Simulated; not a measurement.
Cu₃Sn: work and stress of cleavage

Method: DFT PBEsol, scalar-relativistic, plane waves, PAW. Settings: plane waves to 420 eV, k-mesh 9×7×4 (Γ-centred), Gaussian smearing 0.15 eV. No spin polarisation. Energies are free energies at this smearing, counted from the undisturbed cell; pressure is positive in compression.

The starting cell (relaxed at this level; it needn't be the usual structure):

```yaml
crystal:
  lattice:
    - [-4.23745, 0.00000, 0.00000]
    - [0.00000, -5.44399, 0.00000]
    - [0.00000, 0.00000, 9.59578]
  atoms:
    - { symbol: Cu, position: [0.50000, 0.00000, 0.89790] }
    - { symbol: Cu, position: [0.50000, 0.00000, 0.39790] }
    - { symbol: Cu, position: [0.00000, 0.50000, 0.10210] }
    - { symbol: Cu, position: [0.00000, 0.50000, 0.60210] }
    - { symbol: Cu, position: [0.00000, 0.75380, 0.82689] }
    - { symbol: Cu, position: [0.00000, 0.75380, 0.32689] }
    - { symbol: Cu, position: [0.00000, 0.24620, 0.82689] }
    - { symbol: Cu, position: [0.00000, 0.24620, 0.32689] }
    - { symbol: Cu, position: [0.50000, 0.25380, 0.17311] }
    - { symbol: Cu, position: [0.50000, 0.25380, 0.67311] }
    - { symbol: Cu, position: [0.50000, 0.74620, 0.17311] }
    - { symbol: Cu, position: [0.50000, 0.74620, 0.67311] }
    - { symbol: Sn, position: [0.00000, 0.00000, 0.07703] }
    - { symbol: Sn, position: [0.00000, 0.00000, 0.57703] }
    - { symbol: Sn, position: [0.50000, 0.50000, 0.92297] }
    - { symbol: Sn, position: [0.50000, 0.50000, 0.42297] }
```

The cut lies on the cell's a–b face, a (0 0 1) plane (indices in the standard cell, whose axes needn't be the Cartesian ones shown) of area 23.07 Å², between layers 1.48 Å apart. Vector c is lengthened by d along the normal with the atoms' Cartesian places fixed: one unrelaxed cut a cell. The traction is positive where the two halves pull on each other.

| d (Å) | energy (J/m²) | traction (GPa) |
| --- | --- | --- |
| 0.00 | 0.00 | 0.0 |
| 0.50 | 0.46 | 13.7 |
| 1.00 | 1.11 | 11.1 |
| 2.00 | 1.78 | 3.5 |
| 3.00 | 1.97 | 0.8 |
| 6.00 | 2.02 | 0.0 |

Question: What are the work of separation and the cleavage stress, and do they fit the universal binding curve?

Answer: The energy levels off near W ≈ 2.02 J/m² (the traction is down to 0.0 GPa), the energy of the two unrelaxed faces, 1.01 J/m² each on average. The largest sampled traction is 13.7 GPa at d = 0.50 Å, and a parabola through it and its two neighbours peaks at σ_max ≈ 14.6 GPa, d ≈ 0.67 Å. The curve E = W[1 − (1 + d/ℓ)exp(−d/ℓ)] peaks in traction at d = ℓ with σ_max = W/(eℓ); with 1 J/m² per Å = 10 GPa this W and σ_max give ℓ = 0.51 Å. A parabola through that curve at the same three d peaks at 0.65 Å, against 0.67 Å here, a fair fit. Real crystals break at far lower stress, because cracks concentrate it, and on the plane of lowest W, which needn't be this one.

The cut is rigid; relaxing the faces lowers these energies and usually the stresses.

In a metal these slopes depend on the k mesh and the smearing.

Cost: 6 runs of about 26 core-minutes in all, on Arm Neoverse V1 (shared hosts).